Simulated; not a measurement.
## AlNi2: equilibrium cell

Method: plane-wave DFT with PAW (420 eV, 500 eV for r²SCAN). Each run relaxes cell and atoms to zero pressure from this start:

```xyz
6
Lattice="3.9740 0.0000 0.0000 -1.9870 3.4416 0.0000 0.0000 0.0000 4.9043" Properties=species:S:1:pos:R:3 pbc="T T T"
Al    0.0000    2.2944    0.9312
Al    1.9870    1.1472    3.9731
Ni    0.0000    2.2944    3.3600
Ni    1.9870    1.1472    1.5443
Ni    0.0000    0.0000    2.4521
Ni    0.0000    0.0000    0.0000
```

- Γ-centred k-mesh: 12×12×8
- occupation rule: Gaussian smearing, 0.1 eV
- spin treatment: unpolarised

Lengths are those of the conventional cell, space group P-3m1.

**Question.** Order by relaxed volume, smallest first.
A. PBEsol
B. r2SCAN
C. PBE
D. LDA

**Answer.** D (10.83 Å³/atom), A (11.19 Å³/atom), B (11.22 Å³/atom), C (11.62 Å³/atom).

```
functional a (Å) c (Å) volume (Å³/atom) gap on mesh (eV)
       LDA  3.932  4.854             10.83             metal
    PBEsol  3.975  4.906             11.19             metal
       PBE  4.024  4.971             11.62             metal
    r2SCAN  3.979  4.909             11.22             metal
```

Cost: 4 runs of about 9.6 core-minutes in all, on Arm Neoverse V2 (shared hosts).